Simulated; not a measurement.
# Ga: LDA, GGA and meta-GGA on one cell

How much do pressure and electronic structure of Ga hang on the functional? The cell is held and solved under LDA, PBEsol, r²SCAN. Some runs scale the volume too.

Program: an electronic-structure code. Level of theory: DFT, scalar-relativistic, functionals as named in each step. These are calculated values, not measurements.

1 further run of the same task is left out (it didn't finish).

### 1 The system as given

It takes space group Cmcm (No. 63, orthorhombic). Conventional cell: a = 2.900 Å, b = 8.130 Å, c = 3.170 Å, α = 90.00°, β = 90.00°, γ = 90.00°. Around Ga (site symmetry m2m) lie 8 Ga at 2.68 to 2.90 Å.

Structure file:

```cif
data_structure
_symmetry_space_group_name_H-M 'Cmcm'
_symmetry_Int_Tables_number 63
_cell_length_a 2.9000
_cell_length_b 8.1300
_cell_length_c 3.1700
_cell_angle_alpha 90.000
_cell_angle_beta 90.000
_cell_angle_gamma 90.000
_cell_volume 74.74
loop_
_atom_site_label
_atom_site_type_symbol
_atom_site_symmetry_multiplicity
_atom_site_Wyckoff_symbol
_atom_site_fract_x
_atom_site_fract_y
_atom_site_fract_z
_atom_site_occupancy
Ga1 Ga 4 c 0.50000 0.63300 0.25000 1
```

The file gives the conventional cell by its symmetry; the runs use the cell typed in the input.

Atoms are numbered in the order of the input: Ga1, Ga2.

### 2 LDA, LAPW

input.yaml reads:

```yaml
crystal:
  lattice:
    - [1.45, -4.065, 0.0]
    - [1.45, 4.065, 0.0]
    - [0.0, 0.0, 3.17]
  atoms:
    - { symbol: Ga, position: [0.867, 0.133, 0.25] }
    - { symbol: Ga, position: [0.133, 0.867, 0.75] }
kpoints:
  mp_grid: { grid: [15, 15, 13] }
  band_path:
    path:
      - [0.0, 0.0, 0.0]
      - [-0.5, 0.5, 0.0]
      - [-0.2818093587, 0.7181906413, 0.0]
      - [0.2818093587, 0.2818093587, 0.0]
      - [0.0, 0.0, 0.0]
      - [0.0, 0.0, 0.5]
      - [0.2818093587, 0.2818093587, 0.5]
      - [-0.2818093587, 0.7181906413, 0.5]
      - [-0.5, 0.5, 0.5]
    npoints: 5
scf:
  occupations: { method: fermi_dirac, width: 0.05 }
hamiltonian:
  xc: lda
  pseudopotentials: { kind: all_electron, lapw: { basis_error: 0.00025 } }
output:
  forces: true
  stress: true
  eigenvalues: true
```

Started as:

```sh
$ dft run input.yaml --threads 1 --pin off --max-ram 2048MiB --backend cpu --events-out ev --progress --plain --runs-dir out
```

What it wrote (excerpt; [...] marks lines left out):

```text
LAPW: plane waves up to 8.880 Å⁻¹, error target 2.5e-4 eV per atom; small_component_spin mean_spin; Ga in spheres of 1.341 Å, 21 of its electrons in bands, Dirac shells []
[...]
Pseudopotentials: kind: all_electron
Pseudopotential: Ga, LAPW, valence charge 21, Koelling and Harmon's equation, gaussian nucleus
Functional definition: SPW92
[...]
Crystal: 2 atoms, lattice volume = 37.370 Å³
Basis set: ecut = 300.4062948664289 eV, 443 PW (Γ), FFT grids on a1+a2, a2, a3, exchange–correlation at level 2
Bands: 26, of which v1, the nominal top of the filled ones, is band 21 counted from 1 (20 counted from 0)
Symmetry: 8 space group operations
Space group: Cmcm (ITA 63), of the structure as read, at distance tolerance 3.3e-5 Å
k-points: 448 of 2925
[...]
SCF iter   1: F=—  HF=-105647.819605 eV  |F-HF|=—  |Δ(HF+E_count)|=         —  Δρ=1.22e-2  dr2=3.64e-2  ethr=8.63e-5  ⟨swp⟩=3.0  Hψ=78340  notcnv=0
[...]
SCF iter   8: F=-105647.735890 eV  HF=-105647.735890 eV  |F-HF|=8.64e-9  |Δ(HF+E_count)|=   1.15e-7  Δρ=8.33e-6  dr2=2.75e-8  ethr=1.08e-9  ⟨swp⟩=2.0  Hψ=32788  notcnv=0
[...]
NSCF: frozen V_eff on 41 k-points
SCF converged after 8 iterations
Free energy (F): -105647.735890 eV
[...]
E sigma→0 (E₀):  -105647.732196 eV
Entropy (-TS):   -0.007389 eV (-3.695 meV/atom)
Fermi energy:    11.561633 eV
[...]
--- Forces (eV/Å), atoms counted from 1 ---
  atom   1  Ga     0.00000000     0.17954439     0.00000000
  atom   2  Ga     0.00000000    -0.17954439     0.00000000
[...]
--- Stress (GPa, compression-positive) ---
       -5.236284       0.000000       0.000000
        0.000000      -3.729083       0.000000
        0.000000       0.000000      -2.648850
  P = ⅓ Tr σ = -3.8714 GPa (-38.714 kbar)
--- Band table (eV; the first three rows and the last of 448) ---
  k-point 0: bands = ["-131.3425", "-131.3416", "-82.5743", "-82.5697", "-82.5627", "-82.5619", "-82.5567", "-82.5482", "-3.6444", "-3.6227", "-3.5506", "-3.5363", "-3.3463", "-3.3286", "-3.2995", "-3.2849", "-3.2837", "-3.1253", "0.3351", "9.3357", "9.9103", "14.4394", "18.2441", [...]
[...]
```

It took 98 s on 1 thread of Arm Neoverse V2, shared host; peak memory 1.2 GiB.

This run gives: pressure -3.87 GPa; no gap; largest force 0.180 eV/Å.

### 3 LDA, PAW

Changes to input.yaml since step 2:

```diff
@@ -26,3 +26,3 @@
   xc: lda
-  pseudopotentials: { kind: all_electron, lapw: { basis_error: 0.00025 } }
+  pseudopotentials: { kind: paw }
 output:
@@ -31 +31,2 @@
   eigenvalues: true
+  efg: { contact_densities: true }
```

Started as:

```sh
$ dft run input.yaml --threads 1 --pin off --max-ram 2048MiB --backend cpu --events-out ev --progress --plain --runs-dir out
```

What it wrote (excerpt; [...] marks lines left out):

```text
[...]
Pseudopotentials: kind: paw
Pseudopotential: Ga, paw, valence charge 13, recommended cutoff 420 eV (normal)
[... 1 set-up line as earlier in the session ...]
[...]
Crystal: 2 atoms, lattice volume = 37.370 Å³
Basis set: ecut = 420 eV, 723 PW (Γ)
Bands: 17, of which v1, the nominal top of the filled ones, is band 13 counted from 1 (12 counted from 0)
[... 2 set-up lines as earlier in the session ...]
k-points: 448 of 2925
[...]
SCF iter   1: F=—  HF=-7413.856016 eV  |F-HF|=—  |Δ(HF+E_count)|=         —  Δρ=5.76e-3  dr2=4.71e-3  ethr=1.77e-3  ⟨swp⟩=5.6  Hψ=35927  notcnv=0
[...]
SCF iter   8: F=-7413.853698 eV  HF=-7413.853698 eV  |F-HF|=7.11e-9  |Δ(HF+E_count)|=   2.07e-7  Δρ=4.03e-6  dr2=2.87e-9  ethr=3.85e-10  ⟨swp⟩=5.2  Hψ=32210  notcnv=0
[...]
NSCF: frozen V_eff on 41 k-points
SCF converged after 8 iterations
[...]
  atom   1  Ga     0.00000000     0.18045620     0.00000000
  atom   2  Ga     0.00000000    -0.18045620     0.00000000
[...]
--- Stress (GPa, compression-positive) ---
       -5.269406       0.000000       0.000000
        0.000000      -3.778856       0.000000
        0.000000       0.000000      -2.694181
  P = ⅓ Tr σ = -3.9141 GPa (-39.141 kbar)
--- PAW observables at the nuclei: V_zz in 10²¹ V/m², potentials from the cell's mean, atoms counted from 1 ---
  atom   1  Ga V_zz =    -2.549455   η = 0.4093   by run symmetry: allowed
            electrostatic potential = -4133.036660 V   contact ρ = 186492.972788 e/Å³
  atom   2  Ga V_zz =    -2.549455   η = 0.4093   by run symmetry: allowed
            electrostatic potential = -4133.036660 V   contact ρ = 186492.972788 e/Å³
--- Band table (eV; the first three rows and the last of 448) ---
  k-point 0: bands = ["-5.7430", "-5.7212", "-5.6491", "-5.6344", "-5.4449", "-5.4279", "-5.3981", "-5.3841", "-5.3831", "-5.2247", "-1.7446", "7.2518", "7.8307", "12.3563", "16.1584", "17.2578", "18.1879"]
[...]
```

Wall time 16 s (1 thread of Arm Neoverse V2, shared host); peak memory 0.48 GiB.

In short: pressure -3.91 GPa; no gap; largest force 0.180 eV/Å; Vzz Ga1 -2.55 (η = 0.41) (10²¹ V/m²).

### 4 LDA, LAPW, volume × 0.96

input.yaml reads:

```yaml
crystal:
  lattice:
    - [1.4304030031, -4.0100608329, 0.0]
    - [1.4304030031, 4.0100608329, 0.0]
    - [0.0, 0.0, 3.1271569102]
  atoms:
    - { symbol: Ga, position: [0.867, 0.133, 0.25] }
    - { symbol: Ga, position: [0.133, 0.867, 0.75] }
kpoints:
  mp_grid: { grid: [15, 15, 13] }
scf:
  occupations: { method: fermi_dirac, width: 0.05 }
hamiltonian:
  xc: lda
  pseudopotentials: { kind: all_electron, lapw: { basis_error: 0.00025 } }
output:
  forces: true
  stress: true
  eigenvalues: true
```

Started as:

```sh
$ dft run input.yaml --threads 1 --pin off --max-ram 2048MiB --backend cpu --events-out ev --progress --plain --runs-dir out
```

What it wrote (excerpt; [...] marks lines left out):

```text
LAPW: plane waves up to 9.027 Å⁻¹, error target 2.5e-4 eV per atom; small_component_spin mean_spin; Ga in spheres of 1.322 Å, 21 of its electrons in bands, Dirac shells []
[...]
[... 3 set-up lines as earlier in the session ...]
[...]
Crystal: 2 atoms, lattice volume = 35.875 Å³
Basis set: ecut = 310.4966663436292 eV, 447 PW (Γ), FFT grids on a1+a2, a2, a3, exchange–correlation at level 2
Bands: 26, of which v1, the nominal top of the filled ones, is band 21 counted from 1 (20 counted from 0)
[... 2 set-up lines as earlier in the session ...]
k-points: 448 of 2925
[...]
SCF iter   1: F=—  HF=-105647.854767 eV  |F-HF|=—  |Δ(HF+E_count)|=         —  Δρ=1.31e-2  dr2=3.92e-2  ethr=9.28e-5  ⟨swp⟩=3.0  Hψ=78224  notcnv=0
[...]
SCF iter   8: F=-105647.763184 eV  HF=-105647.763184 eV  |F-HF|=8.73e-9  |Δ(HF+E_count)|=   1.05e-7  Δρ=8.22e-6  dr2=2.50e-8  ethr=9.64e-10  ⟨swp⟩=2.0  Hψ=32779  notcnv=0
[...]
SCF converged after 8 iterations
Free energy (F): -105647.763184 eV
[...]
E sigma→0 (E₀):  -105647.759845 eV
Entropy (-TS):   -0.006677 eV (-3.339 meV/atom)
Fermi energy:    12.223721 eV
[...]
--- Forces (eV/Å), atoms counted from 1 ---
  atom   1  Ga    -0.00000000     0.20384554     0.00000000
  atom   2  Ga     0.00000000    -0.20384554     0.00000000
[...]
--- Stress (GPa, compression-positive) ---
       -3.408971       0.000000       0.000000
        0.000000      -1.756728      -0.000000
        0.000000      -0.000000      -0.487016
  P = ⅓ Tr σ = -1.8842 GPa (-18.842 kbar)
--- Band table (eV; the first three rows and the last of 448) ---
[... band rows left out ...]
[...]
```

It took 94 s on 1 thread of Arm Neoverse V2, shared host; peak memory 1.2 GiB.

Result: pressure -1.88 GPa; no gap; largest force 0.204 eV/Å.

### 5 LDA, PAW, volume × 0.96

Changes to input.yaml since step 4:

```diff
@@ -14,3 +14,3 @@
   xc: lda
-  pseudopotentials: { kind: all_electron, lapw: { basis_error: 0.00025 } }
+  pseudopotentials: { kind: paw }
 output:
@@ -19 +19,2 @@
   eigenvalues: true
+  efg: { contact_densities: true }
```

Started as:

```sh
$ dft run input.yaml --threads 1 --pin off --max-ram 2048MiB --backend cpu --events-out ev --progress --plain --runs-dir out
```

What it wrote (excerpt; [...] marks lines left out):

```text
[...]
[... 3 set-up lines as earlier in the session ...]
[...]
Crystal: 2 atoms, lattice volume = 35.875 Å³
Basis set: ecut = 420 eV, 695 PW (Γ)
Bands: 17, of which v1, the nominal top of the filled ones, is band 13 counted from 1 (12 counted from 0)
[... 2 set-up lines as earlier in the session ...]
k-points: 448 of 2925
[...]
SCF iter   1: F=—  HF=-7413.883759 eV  |F-HF|=—  |Δ(HF+E_count)|=         —  Δρ=6.08e-3  dr2=4.76e-3  ethr=1.77e-3  ⟨swp⟩=5.5  Hψ=35031  notcnv=0
[...]
SCF iter   8: F=-7413.881398 eV  HF=-7413.881398 eV  |F-HF|=1.29e-8  |Δ(HF+E_count)|=   2.90e-7  Δρ=5.76e-6  dr2=5.45e-9  ethr=3.85e-10  ⟨swp⟩=5.4  Hψ=34585  notcnv=0
[...]
SCF converged after 8 iterations
Free energy (F): -7413.881398 eV
[...]
  atom   1  Ga     0.00000000     0.20490319     0.00000000
  atom   2  Ga    -0.00000000    -0.20490319     0.00000000
[...]
--- Stress (GPa, compression-positive) ---
       -3.447436       0.000000       0.000000
        0.000000      -1.807127      -0.000000
        0.000000      -0.000000      -0.534325
  P = ⅓ Tr σ = -1.9296 GPa (-19.296 kbar)
--- PAW observables at the nuclei: V_zz in 10²¹ V/m², potentials from the cell's mean, atoms counted from 1 ---
  atom   1  Ga V_zz =    -2.624745   η = 0.4797   by run symmetry: allowed
            electrostatic potential = -4133.662095 V   contact ρ = 186491.546897 e/Å³
  atom   2  Ga V_zz =    -2.624745   η = 0.4797   by run symmetry: allowed
            electrostatic potential = -4133.662095 V   contact ρ = 186491.546897 e/Å³
--- Band table (eV; the first three rows and the last of 448) ---
  k-point 0: bands = ["-5.2517", "-5.2228", "-5.1435", "-5.1319", "-4.9186", "-4.8983", "-4.8674", "-4.8518", "-4.8491", "-4.6770", "-1.5002", "7.6894", "8.5019", "12.9785", "16.8474", "18.0616", "19.0162"]
[...]
```

Run time: 13 s. Hardware: 1 thread of Arm Neoverse V2, shared host; peak memory 0.49 GiB.

This run gives: pressure -1.93 GPa; no gap; largest force 0.205 eV/Å; Vzz Ga1 -2.62 (η = 0.48) (10²¹ V/m²).

### 6 PBEsol, LAPW

input.yaml reads:

```yaml
crystal:
  lattice:
    - [1.45, -4.065, 0.0]
    - [1.45, 4.065, 0.0]
    - [0.0, 0.0, 3.17]
  atoms:
    - { symbol: Ga, position: [0.867, 0.133, 0.25] }
    - { symbol: Ga, position: [0.133, 0.867, 0.75] }
kpoints:
  mp_grid: { grid: [15, 15, 13] }
  band_path:
    path:
      - [0.0, 0.0, 0.0]
      - [-0.5, 0.5, 0.0]
      - [-0.2818093587, 0.7181906413, 0.0]
      - [0.2818093587, 0.2818093587, 0.0]
      - [0.0, 0.0, 0.0]
      - [0.0, 0.0, 0.5]
      - [0.2818093587, 0.2818093587, 0.5]
      - [-0.2818093587, 0.7181906413, 0.5]
      - [-0.5, 0.5, 0.5]
    npoints: 5
scf:
  occupations: { method: fermi_dirac, width: 0.05 }
hamiltonian:
  xc: pbesol
  pseudopotentials: { kind: all_electron, lapw: { basis_error: 0.00025 } }
output:
  forces: true
  stress: true
  eigenvalues: true
```

Started as:

```sh
$ dft run input.yaml --threads 1 --pin off --max-ram 2048MiB --backend cpu --events-out ev --progress --plain --runs-dir out
```

What it wrote (excerpt; [...] marks lines left out):

```text
LAPW: plane waves up to 8.873 Å⁻¹, error target 2.5e-4 eV per atom; small_component_spin mean_spin; Ga in spheres of 1.341 Å, 21 of its electrons in bands, Dirac shells []
[...]
[... 2 set-up lines as earlier in the session ...]
Functional definition: PBEsol
[...]
Crystal: 2 atoms, lattice volume = 37.370 Å³
Basis set: ecut = 299.9698641290657 eV, 443 PW (Γ), FFT grids on a1+a2, a2, a3, exchange–correlation at level 2
Bands: 26, of which v1, the nominal top of the filled ones, is band 21 counted from 1 (20 counted from 0)
[... 2 set-up lines as earlier in the session ...]
k-points: 448 of 2925
[...]
the search or the solves at the SCF's close seem to have found levels that the self-consistency loop had missed (the run counts 1). By its estimate they hold under 1e-12 electrons; where the run keeps them, the occupations were computed again with them
NSCF: frozen V_eff on 41 k-points
SCF converged after 8 iterations
Free energy (F): -105720.043838 eV
[...]
E sigma→0 (E₀):  -105720.040336 eV
Entropy (-TS):   -0.007004 eV (-3.502 meV/atom)
Fermi energy:    11.769678 eV
[...]
--- Forces (eV/Å), atoms counted from 1 ---
  atom   1  Ga     0.00000000     0.19671143     0.00000000
  atom   2  Ga     0.00000000    -0.19671143     0.00000000
[...]
--- Stress (GPa, compression-positive) ---
       -3.374688       0.000000       0.000000
        0.000000      -1.615259       0.000000
        0.000000       0.000000      -0.947661
  P = ⅓ Tr σ = -1.9792 GPa (-19.792 kbar)
--- Band table (eV; the first three rows and the last of 448) ---
[... band rows left out ...]
[...]
```

Run time: 98 s. Hardware: 1 thread of Arm Neoverse V2, shared host; peak memory 1.2 GiB.

Result: pressure -1.98 GPa; no gap; largest force 0.197 eV/Å.

[end of part 1 of 2]
